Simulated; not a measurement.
# TlBi2: relaxation and properties

The task here is to estimate one member of a computed series from the others.

Method: DFT PBE, scalar-relativistic, plane waves, PAW.

### The system as given

It takes space group P6/mmm (No. 191, hexagonal). The conventional cell has a = 5.709 Å, b = 5.709 Å, c = 3.394 Å, α = 90.00°, β = 90.00°, γ = 120.00°. Tl (site symmetry 6/mmm) has 2 Tl at 3.39 Å and 12 Bi at 3.71 Å as nearest neighbours. Bi (site symmetry -6m2) has 5 Bi at 3.30 to 3.39 Å and 6 Tl at 3.71 Å as nearest neighbours.

Coordinates:

```xyz
3
Lattice="5.7087 0.0000 0.0000 -2.8543 4.9438 0.0000 0.0000 0.0000 3.3938" Properties=species:S:1:pos:R:3 pbc="T T T"
Tl    0.0000    0.0000    0.0000
Bi    2.8543    1.6479    1.6969
Bi    0.0000    3.2959    1.6969
```

The structure comes from the Materials Project (structure only).

Set-up of the first run:

(A quick probe on a coarse mesh, which set the mesh and smearing, is not shown.)

The input, input.yaml:

```yaml
crystal:
  lattice:
    - [5.7086645028, 0.0, 0.0]
    - [-2.8543322514, 4.9438484811, 0.0]
    - [0.0, 0.0, 3.39375558]
  atoms:
    - { symbol: Tl, position: [0.0, 0.0, 0.0] }
    - { symbol: Bi, position: [0.66666667, 0.33333333, 0.5] }
    - { symbol: Bi, position: [0.33333333, 0.66666667, 0.5] }
basis:
  ecutwfc: 420
kpoints:
  mp_grid: { grid: [9, 9, 12] }
hamiltonian:
  xc: pbe
scf:
  occupations: { method: gaussian, width: 0.1 }
output:
  forces: true
  stress: true
  eigenvalues: true
relax:
  adjacent_minimum: "off"
  f_tol: 0.005
  max_steps: 80
  cell: { stress_tol: 0.05 }
```

Among the steps run: Full relaxation; Static run: bands, density of states and charges; The same geometry with r2SCAN; Level of theory: PBE with spin-orbit coupling; Level of theory: PBEsol.

One table of the session follows, with a row left open; its other results are not shown here.

| level | pressure (GPa) |
| --- | --- |
| PBE | 0.0 |
| r2SCAN | -0.7 |
| PBE with spin-orbit coupling | ? |
| PBEsol | -2.6 |

**Question.** Estimate the row for PBE with spin-orbit coupling.

**Answer.** pressure (GPa): 0.8. In the column «pressure (GPa)» it is the highest.

All at the geometry relaxed with the first.

Wall-clock times with 3 atoms in the input, where recorded: PBE single point (2 runs), 2.1 to 48 s each on 1 to 2 threads; PBE cell relaxation, 27 s on 2 threads; PBEsol single point, 49 s on one thread; r2SCAN single point, 91 s on one thread; PBE single point with spin-orbit coupling, 2.5 min on one thread. They ran on Arm Neoverse V2 (where recorded). This isn't a like-for-like benchmark. Some hosts were shared with other jobs. The program was a development build.
